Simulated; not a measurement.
The system is In2Pt (Damiaoite).

```
Pt In
1.0
     0.00000    3.18200    3.18200
     3.18200    0.00000    3.18200
     3.18200    3.18200    0.00000
Pt In
1 2
Direct
  0.00000 0.00000 0.00000
  0.75000 0.75000 0.75000
  0.25000 0.25000 0.25000
```

| Quantity | Value |
| --- | --- |
| Program | unnamed code |
| Task | relaxation of cell and atoms |
| Functional | PBE |
| Dispersion | D3(BJ) |
| Potentials or basis | built-in PAW |
| Cutoff | 420 eV (not typed: the program's choice for these potentials) |
| k mesh | 7 × 7 × 7 |
| Occupations | fermi-dirac, width 0.05 eV |
| Spin | no spin polarisation |

At the start: volume 21.48 Å³/atom.

Problem. Where does the relaxation end?

Solution. It ends after 4 steps and the volume is 21.87 Å³/atom (+1.8 %); space group Fm-3m (No. 225, to 0.05 Å).

The path:
| step | energy change (eV) | largest force (eV/Å) | volume (Å³) |
| --- | --- | --- | --- |
| 1 | 0.0000 | 0.0000 | 64.44 |
| 2 | -0.0063 | 0.0000 | 65.66 |
| 3 | -0.0064 | 0.0000 | 65.60 |
| 4 | -0.0068 | 0.0000 | 65.60 |

Final structure:
```
Pt In
1.0
     0.00000    3.20101    3.20101
     3.20101    0.00000    3.20101
     3.20101    3.20101    0.00000
Pt In
1 2
Direct
  0.00000 0.00000 0.00000
  0.75000 0.75000 0.75000
  0.25000 0.25000 0.25000
```

Caveat: the plane-wave basis is chosen anew once the cell has moved, so the energies of steps on either side of that aren't comparable; pairwise dispersion overbinds metals, which lowers pressure and volume.

Time and hardware: a run of the PBE+D3(BJ) cell relaxation behind this (3 atoms in its input) needed 6.9 s (wall time) on one thread of Intel Xeon at 2.3 GHz, with a peak memory of 0.39 GiB. The command was `dft run input.yaml --threads 1 --pin off --max-ram 3584MiB --backend cpu --events-out ev --progress --plain --runs-dir out`. The host was shared with other jobs. The program was a development build.
